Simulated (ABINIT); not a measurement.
# TiCrP2 (P1) in ABINIT: Hund's J by linear response with LDA-PZ+U

Aim: the Hund's J by linear response of TiCrP2 with LDA-PZ+U.

All numbers are computed with ABINIT 10.8.3 (patched build); they aren't measurements. Logs are shortened: lines on timing, memory, paths and dates and some standing lists are left out, and cuts for length are marked. The log counts tension as positive stress, the text compression.

### 1 Starting point

The typed cell holds 4 atoms: a = 3.453 Å, b = 3.453 Å, c = 5.748 Å, α = 90.00°, β = 90.00°, γ = 120.00°.

The cell comes from a database or a generator and needn't be the stable form of this composition.

### 2 Hund's J by linear response, LDA-PZ+U, collinear spin, ferromagnetic start

The input, run.abi:

```
# Datasets
ndtset 4

# Pseudopotentials
pp_dirpath "./"
pseudos "Cr.LDA_PW-JTH.xml, Ti.LDA_PW-JTH.xml, P.LDA_PW-JTH.xml"

# Structure
acell 6.5256675436 6.5256675298 10.8615599493
rprim
     1.0000000000     0.0000000000     0.0000000000
    -0.4999999996     0.8660254040     0.0000000000
     0.0000000000     0.0000000000     1.0000000000
ntypat 3
znucl 24 22 15
natom 4
typat 1 2 3 3
chkprim 0
chksymtnons 0
tolsym 1.0e-6
xred
   0.9677777800   0.9883776200   0.5037879400
   0.0220000600   0.0158992100   0.9879895000
   0.3464852300   0.6692491000   0.2730750200
   0.6637369300   0.3264740700   0.7351475500

# Plane-wave basis
ecut 17.0
pawecutdg 34.0

# k points
kptopt 2
ngkpt 4 4 2
nshiftk 1
shiftk 0.0 0.0 0.0

# Exchange and correlation
ixc -1009

# Bands and occupations
nband 23
occopt 3
tsmear 0.05 eV

# Spin
nsppol 2
spinat
     0.0000000000     0.0000000000     3.0000000000
     0.0000000000     0.0000000000     1.0000000000
     0.0000000000     0.0000000000     0.0000000000
     0.0000000000     0.0000000000     0.0000000000
nsym 1

# DFT+U
usepawu 1
lpawu 2 -1 -1
upawu 4.0 0.0 0.0 eV
jpawu 0.0 0.0 0.0 eV
dmatpuopt 3

# SCF cycle
nstep 120
tolvrs 1.0e-9

# Output
prteig 0
prtebands 0
prtden 0
prtwf 0

# Linear response
irdwfk 1
macro_uj 4
pawujat 1
pawujv1 -0.15 eV
pawujv2 -0.05 eV
pawujv3 0.05 eV
pawujv4 0.15 eV
```

The input, gs.abi:

```
# Pseudopotentials
pp_dirpath "./"
pseudos "Cr.LDA_PW-JTH.xml, Ti.LDA_PW-JTH.xml, P.LDA_PW-JTH.xml"

# Structure
acell 6.5256675436 6.5256675298 10.8615599493
rprim
     1.0000000000     0.0000000000     0.0000000000
    -0.4999999996     0.8660254040     0.0000000000
     0.0000000000     0.0000000000     1.0000000000
ntypat 3
znucl 24 22 15
natom 4
typat 1 2 3 3
chkprim 0
chksymtnons 0
tolsym 1.0e-6
xred
   0.9677777800   0.9883776200   0.5037879400
   0.0220000600   0.0158992100   0.9879895000
   0.3464852300   0.6692491000   0.2730750200
   0.6637369300   0.3264740700   0.7351475500

# Plane-wave basis
ecut 17.0
pawecutdg 34.0

# k points
kptopt 2
ngkpt 4 4 2
nshiftk 1
shiftk 0.0 0.0 0.0

# Exchange and correlation
ixc -1009

# Bands and occupations
nband 23
occopt 3
tsmear 0.05 eV

# Spin
nsppol 2
spinat
     0.0000000000     0.0000000000     3.0000000000
     0.0000000000     0.0000000000     1.0000000000
     0.0000000000     0.0000000000     0.0000000000
     0.0000000000     0.0000000000     0.0000000000
nsym 1

# DFT+U
usepawu 1
lpawu 2 -1 -1
upawu 4.0 0.0 0.0 eV
jpawu 0.0 0.0 0.0 eV
dmatpuopt 3

# SCF cycle
nstep 120
tolvrs 1.0e-9

# Output
prteig 0
prtebands 0
prtden 0
```

Potentials or basis: JTH PAW LDA v2.0.

The run is started by

```sh
> abinit gs.abi > log 2>&1
> ln -s gso_WFK runi_DS1_WFK
> ln -s gso_WFK runi_DS2_WFK
> ln -s gso_WFK runi_DS3_WFK
> ln -s gso_WFK runi_DS4_WFK
> abinit run.abi > log 2>&1
> lruj runo_DS1_LRUJ.nc runo_DS2_LRUJ.nc runo_DS3_LRUJ.nc runo_DS4_LRUJ.nc > lruj.log 2>&1
```

run.abo:

```text
.Version 10.8.3 of ABINIT
 DATASET    1 : space group P1 (#  1); Bravais aP (primitive triclinic)
================================================================================
 Values of the parameters that define the memory need for DATASET  1.
     intxc =       0    ionmov =       0      iscf =      17    lmnmax =      18
     lnmax =       6     mgfft =      45  mpssoang =       3    mqgrid =    3001
     natom =       4  nloc_mem =       2    nspden =       2   nspinor =       1
    nsppol =       2      nsym =       1    n1xccc =       1    ntypat =       3
    occopt =       3   xclevel =       1
       mpw =        1360          nfft =       32805          nkpt =          20
 PAW method is used; the additional fine FFT grid is defined by:
   mgfftf=        60    nfftf =     77760
================================================================================
================================================================================
[... 29 lines left out ...]
 DATASET    4 : space group P1 (#  1); Bravais aP (primitive triclinic)
================================================================================
 Values of the parameters that define the memory need for DATASET  4.
     intxc =       0    ionmov =       0      iscf =      17    lmnmax =      18
     lnmax =       6     mgfft =      45  mpssoang =       3    mqgrid =    3001
     natom =       4  nloc_mem =       2    nspden =       2   nspinor =       1
    nsppol =       2      nsym =       1    n1xccc =       1    ntypat =       3
    occopt =       3   xclevel =       1
       mpw =        1360          nfft =       32805          nkpt =          20
 PAW method is used; the additional fine FFT grid is defined by:
   mgfftf=        60    nfftf =     77760
================================================================================
================================================================================

--------------------------------------------------------------------------------
------------- Echo of variables that govern the present computation ------------
--------------------------------------------------------------------------------
 -outvars: echo values of preprocessed input variables --------
            acell      6.5256675436E+00  6.5256675298E+00  1.0861559949E+01 Bohr
              amu      5.19961000E+01  4.78800000E+01  3.09737620E+01
         atvshift1      -0.00551   -0.00551   -0.00551   -0.00551   -0.00551
                         0.00551    0.00551    0.00551    0.00551    0.00551
                         0.00000    0.00000    0.00000    0.00000    0.00000
                         0.00000    0.00000    0.00000    0.00000    0.00000
                         0.00000    0.00000    0.00000    0.00000    0.00000
                         0.00000    0.00000    0.00000    0.00000    0.00000
                         0.00000    0.00000    0.00000    0.00000    0.00000
                         0.00000    0.00000    0.00000    0.00000    0.00000
         atvshift2      -0.00184   -0.00184   -0.00184   -0.00184   -0.00184
                         0.00184    0.00184    0.00184    0.00184    0.00184
                         0.00000    0.00000    0.00000    0.00000    0.00000
                         0.00000    0.00000    0.00000    0.00000    0.00000
                         0.00000    0.00000    0.00000    0.00000    0.00000
                         0.00000    0.00000    0.00000    0.00000    0.00000
                         0.00000    0.00000    0.00000    0.00000    0.00000
                         0.00000    0.00000    0.00000    0.00000    0.00000
         atvshift3       0.00184    0.00184    0.00184    0.00184    0.00184
                        -0.00184   -0.00184   -0.00184   -0.00184   -0.00184
                         0.00000    0.00000    0.00000    0.00000    0.00000
                         0.00000    0.00000    0.00000    0.00000    0.00000
                         0.00000    0.00000    0.00000    0.00000    0.00000
                         0.00000    0.00000    0.00000    0.00000    0.00000
                         0.00000    0.00000    0.00000    0.00000    0.00000
                         0.00000    0.00000    0.00000    0.00000    0.00000
         atvshift4       0.00551    0.00551    0.00551    0.00551    0.00551
                        -0.00551   -0.00551   -0.00551   -0.00551   -0.00551
                         0.00000    0.00000    0.00000    0.00000    0.00000
                         0.00000    0.00000    0.00000    0.00000    0.00000
                         0.00000    0.00000    0.00000    0.00000    0.00000
                         0.00000    0.00000    0.00000    0.00000    0.00000
                         0.00000    0.00000    0.00000    0.00000    0.00000
                         0.00000    0.00000    0.00000    0.00000    0.00000
          chkprim           0
      chksymtnons           0
           diemix      4.50000000E-01
        dmatpuopt           3
             ecut      1.70000000E+01 Hartree
           irdwfk           1
              ixc       -1009
           jdtset        1    2    3    4
           kptopt           2
         kptrlatt        4    0    0      0    4    0      0    0    2
          kptrlen      2.17231199E+01
            lpawu           2      -1      -1
         macro_uj        4
            natom           4
            nband          23
[... 22 lines left out ...]
                       0.0000000000E+00  0.0000000000E+00  1.0000000000E+00
          spgroup           1
           spinat      0.0000000000E+00  0.0000000000E+00  3.0000000000E+00
                       0.0000000000E+00  0.0000000000E+00  1.0000000000E+00
                       0.0000000000E+00  0.0000000000E+00  0.0000000000E+00
                       0.0000000000E+00  0.0000000000E+00  0.0000000000E+00
           tolsym      1.00000000E-06
           tolvrs      1.00000000E-09
           tsmear      1.83746611E-03 Hartree
            typat      1  2  3  3
            upawu      1.46997289E-01  0.00000000E+00  0.00000000E+00 Hartree
          usepawu           1
           useylm           1
           xangst      1.6354137976E+00  2.9558310780E+00  2.8956169029E+00
                       4.8519516696E-02  4.7547999958E-02  5.6786573654E+00
                       4.0957713303E-02  2.0014488882E+00  1.5695505606E+00
                       1.7283435302E+00  9.7634970961E-01  4.2254002188E+00
            xcart      3.0904841799E+00  5.5857112119E+00  5.4719229120E+00
                       9.1688598318E-02  8.9852697755E-02  1.0731107184E+01
                       7.7398860886E-02  3.7821902538E+00  2.9660207004E+00
                       3.2660959235E+00  1.8450335543E+00  7.9848491859E+00
             xred      9.6777778000E-01  9.8837762000E-01  5.0378794000E-01
                       2.2000060000E-02  1.5899210000E-02  9.8798950000E-01
                       3.4648523000E-01  6.6924910000E-01  2.7307502000E-01
                       6.6373693000E-01  3.2647407000E-01  7.3514755000E-01
            znucl       24.00000   22.00000   15.00000

================================================================================

 chkinp: Checking input parameters for consistency, jdtset=   1.

 chkinp: Checking input parameters for consistency, jdtset=   2.
[... 30 lines left out ...]
 getcut: wavevector=  0.0000  0.0000  0.0000  ngfft=  36  36  60
         ecut(hartree)=     34.000   => boxcut(ratio)=   2.10171

--- Pseudopotential description ------------------------------------------------
- pspini: atom type   1  psp file is ./Cr.LDA_PW-JTH.xml
 Pseudopotential format is: paw10
 basis_size (lnmax)=  6 (lmn_size= 18), orbitals=   0   0   1   1   2   2
 Spheres core radius: rc_sph= 2.10817612
 Shapefunction is SIN type: shapef(r)=[sin(pi*r/rshp)/(pi*r/rshp)]**2
 Radius for shape functions =  1.80035846
 Compensation charge density is not taken into account in XC energy/potential

- pspini: atom type   2  psp file is ./Ti.LDA_PW-JTH.xml
 Pseudopotential format is: paw10
 basis_size (lnmax)=  6 (lmn_size= 18), orbitals=   0   0   1   1   2   2
 Spheres core radius: rc_sph= 2.30802695
 Shapefunction is BESSEL type: shapef(r,l)=aa(1,l)*jl(q(1,l)*r)+aa(2,l)*jl(q(2,l)*r)
 Radius for shape functions =  2.01037111
 Compensation charge density is not taken into account in XC energy/potential

- pspini: atom type   3  psp file is ./P.LDA_PW-JTH.xml
 Pseudopotential format is: paw10
 basis_size (lnmax)=  4 (lmn_size=  8), orbitals=   0   0   1   1
 Spheres core radius: rc_sph= 1.60765221
 Shapefunction is SIN type: shapef(r)=[sin(pi*r/rshp)/(pi*r/rshp)]**2
 Radius for shape functions =  1.60765221
 Compensation charge density is not taken into account in XC energy/potential

   1.85050303E+03                                ecore*ucvol(ha*bohr**3)
--------------------------------------------------------------------------------

-inwffil : will read wavefunctions from disk file runi_DS1_WFK

 ******************************************
 DFT+U Method used: FLL
 ******************************************
[... 1116 lines left out ...]
-Cartesian components of stress tensor (GPa)         [Pressure= -4.9578E-01 GPa]
- sigma(1 1)=  5.46893935E-01  sigma(3 2)= -3.17714910E-01
- sigma(2 2)=  2.43173502E+00  sigma(3 1)= -1.15791680E-01
- sigma(3 3)= -1.49127878E+00  sigma(2 1)= -9.25856814E-01

== END DATASET(S) ==============================================================
================================================================================

 -outvars: echo values of variables after computation  --------
            acell      6.5256675436E+00  6.5256675298E+00  1.0861559949E+01 Bohr
           etotal1    -1.5966336840E+02
           etotal2    -1.5965286958E+02
           etotal3    -1.5964259519E+02
           etotal4    -1.5963257196E+02
            fcart1     2.6304759648E-02  7.7468151155E-03 -1.0265280518E-02
                      -6.8265701644E-03 -9.8795084387E-03  2.4938309420E-02
                      -1.5828904629E-02 -4.4124135293E-03 -2.6103955691E-02
                      -3.6492848545E-03  6.5451068525E-03  1.1430926789E-02
            fcart2     2.6187180071E-02  7.7788285816E-03 -1.0055425138E-02
                      -7.0261592429E-03 -1.0035947250E-02  2.4670098482E-02
                      -1.5709793398E-02 -4.3727258524E-03 -2.5026997029E-02
                      -3.4512274302E-03  6.6298445213E-03  1.0412323684E-02
            fcart3     2.6085687582E-02  7.8404259171E-03 -9.7409950533E-03
                      -7.2916630165E-03 -1.0197031719E-02  2.4304234068E-02
                      -1.5560261198E-02 -4.3467729867E-03 -2.3891588169E-02
                      -3.2337633677E-03  6.7033787889E-03  9.3283491544E-03
            fcart4     2.5945149643E-02  7.9343321618E-03 -9.3638987815E-03
                      -7.6730218419E-03 -1.0337930665E-02  2.3727125913E-02
                      -1.5314349987E-02 -4.3465067652E-03 -2.2641719745E-02
                      -2.9577778146E-03  6.7501052681E-03  8.2784926131E-03
            rprim      1.0000000000E+00  0.0000000000E+00  0.0000000000E+00
                      -4.9999999960E-01  8.6602540400E-01  0.0000000000E+00
                       0.0000000000E+00  0.0000000000E+00  1.0000000000E+00
           strten1    -1.6685747198E-05  5.0184906010E-05 -1.0770740945E-04
                      -1.2596007885E-05 -5.0582647272E-06 -3.1678267859E-05
           strten2    -3.7607263167E-06  6.2371725837E-05 -8.9362108213E-05
                      -1.2008873798E-05 -4.4271783139E-06 -3.1214550258E-05
           strten3     8.1768468122E-06  7.3368609193E-05 -7.0969343781E-05
                      -1.1436986178E-05 -4.0567112085E-06 -3.0938553770E-05
           strten4     1.8588547018E-05  8.2652993517E-05 -5.0687535597E-05
                      -1.0798910280E-05 -3.9356791946E-06 -3.1469233490E-05
           xangst      1.6354137976E+00  2.9558310780E+00  2.8956169029E+00
                       4.8519516696E-02  4.7547999958E-02  5.6786573654E+00
                       4.0957713303E-02  2.0014488882E+00  1.5695505606E+00
                       1.7283435302E+00  9.7634970961E-01  4.2254002188E+00
             xred      9.6777778000E-01  9.8837762000E-01  5.0378794000E-01
                       2.2000060000E-02  1.5899210000E-02  9.8798950000E-01
                       3.4648523000E-01  6.6924910000E-01  2.7307502000E-01
                       6.6373693000E-01  3.2647407000E-01  7.3514755000E-01
 Calculation completed.
```

Wall time 3.2 min (1 thread of Intel Xeon 6975P-C (Granite Rapids), shared host); peak memory 0.12 GiB.

What came out:

* Free energy: -4344.2353 eV
* Largest force: 1.510 eV/Å
* Band gap on the k mesh: none (metal or under the smearing width)
* Net moment: 3.04 μB per cell
* Site moments: Cr +2.83; Ti +0.08; P -0.05, -0.04 μB
* Hund's J from linear response: 0.61 eV

Forces in eV/Å, atoms in the order of the input:
```
Cr   1.344  0.401 -0.510
Ti  -0.368 -0.520  1.260
P   -0.804 -0.224 -1.258
P   -0.172  0.343  0.508
```

Eigenvalues of the final occupation matrices:
| site | spin | trace | eigenvalues |
| --- | --- | --- | --- |
| atom 1 | 1 | 3.28 | 0.47 0.48 0.72 0.80 0.81 |
| atom 1 | 2 | 0.49 | 0.04 0.04 0.09 0.16 0.17 |

Caveat: the k mesh is coarse (spacing up to 0.55 Å⁻¹), so the values aren't converged; the shifted atom has its images in every cell, so this scalar value isn't converged in cell size and belongs to these projectors alone; the cutoff is too short for stress, so the log's stress isn't used; a cell with one magnetic atom can't hold antiferromagnetic order, which such compounds often take; the U is typed as a test and isn't derived for this compound; forces of over 1 eV/Å show positions far from the minimum, so gaps and moduli don't describe the material at rest. The state reached can hang on the start; a lower one may exist.
